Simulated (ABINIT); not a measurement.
## TaC: band structure with LDA-PZ

Crystal: TaC.

```
Ta C
1.0
     0.00000    2.22300    2.22300
     2.22300    0.00000    2.22300
     2.22300    2.22300    0.00000
Ta C
1 1
Direct
  0.00000 0.00000 0.00000
  0.50000 0.50000 0.50000
```

| Property | Result |
| --- | --- |
| Program | ABINIT 10.8.3 (patched build) |
| Task | band structure |
| Functional | LDA-PZ |
| Potentials or basis | JTH PAW LDA v2.0 |
| Cutoff | 544 eV |
| k mesh | 10 × 10 × 10 |
| Occupations | fermi-dirac, width 0.05 eV |
| Spin | no spin polarisation |
| Fine-grid cutoff | 1088.46 eV |

The pressure is -7.9 GPa. The band gap on the k mesh is none (metal or under the smearing width). The valence electrons inside the program's atomic spheres are Ta 10.75; C 2.49.

Levels at the corners of the path, in eV from the Fermi level:
```csv
point,band 5,band 6,band 7,band 8,band 9,band 10,band 11,band 12
Γ,-14.61,-1.30,-1.30,-1.30,-0.37,-0.37,-0.37,0.71
X,-12.49,-4.51,-4.46,-1.64,-1.64,2.69,4.17,4.17
W,-11.57,-5.22,-4.88,-4.88,1.70,1.70,4.18,5.05
K,-11.69,-5.82,-4.76,-3.75,-0.54,3.22,4.07,6.41
Γ,-14.61,-1.30,-1.30,-1.30,-0.37,-0.37,-0.37,0.71
L,-10.06,-8.67,-5.42,-5.42,2.78,2.78,3.77,5.59
U,-11.69,-5.82,-4.76,-3.75,-0.54,3.22,4.07,6.41
W,-11.57,-5.22,-4.88,-4.88,1.70,1.70,4.18,5.05
L,-10.06,-8.67,-5.42,-5.42,2.78,2.78,3.77,5.59
K,-11.69,-5.82,-4.76,-3.75,-0.54,3.22,4.07,6.41
```

It took 27 s on 1 thread of Arm Neoverse V2 (shared host), peak memory 0.11 GiB.

Caveat: spin-orbit coupling is left out, which moves the levels of the heavy elements.
